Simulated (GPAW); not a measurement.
The system is Ni3Ge.

```
CELL_PARAMETERS angstrom
3.53033 0.00000 0.00000
0.00000 3.53033 0.00000
0.00000 0.00000 3.53033
ATOMIC_POSITIONS crystal
Ge 0.00000 0.00000 0.00000
Ni 0.50000 0.50000 0.00000
Ni 0.00000 0.50000 0.50000
Ni 0.50000 0.00000 0.50000
```

The cell comes from a database or a generator and needn't be the stable form of this composition.

- Program: GPAW 26.7.0
- Task: relaxation of cell and atoms
- Functional: PBEsol
- Dispersion: D3
- Potentials or basis: PAW data sets generated in the run's folder for this functional
- Cutoff: 600 eV
- Basis: pw
- k mesh: 6 × 6 × 6
- Occupations: fermi-dirac, width 0.05 eV
- Spin: collinear spin, ferromagnetic start
- Starting moments: [0.0, 1.0, 1.0, 1.0] μB

At the start: pressure -5.1 GPa; volume 11.00 Å³/atom.

Task: How do energy, volume and symmetry change on relaxing?

Result: Over 3 steps the energy falls by 4.1 meV/atom and the volume is 10.74 Å³/atom (-2.4 %); space group Pm-3m (No. 221, to 0.05 Å); moment 0.00 μB per cell.

Step by step:
```tsv
step	energy change (eV)	largest force (eV/Å)	pressure (GPa)	volume (Å³)
1	0.0000	0.0000	-5.14	44.00
2	-0.0049	0.0000	-4.34	43.83
3	-0.0164	0.0000	0.17	42.96
```

Final structure:
```
CELL_PARAMETERS angstrom
3.50240 0.00000 0.00000
0.00000 3.50240 0.00000
0.00000 0.00000 3.50240
ATOMIC_POSITIONS crystal
Ge 0.00000 0.00000 0.00000
Ni 0.50000 0.50000 0.00000
Ni 0.00000 0.50000 0.50000
Ni 0.50000 0.00000 0.50000
```

Caveat: each step starts from the last one's moments, so a moment once lost doesn't come back; the stock nickel data set gives pressures a few GPa off other programs; the real-space grid changes only in steps as the cell moves; pairwise dispersion overbinds metals, which lowers pressure and volume.

Time and hardware: the PBEsol+D3 cell relaxation behind this (4 atoms in its input) took 2.3 min (wall time) on one thread of Arm Neoverse V1. The host was shared with other jobs.
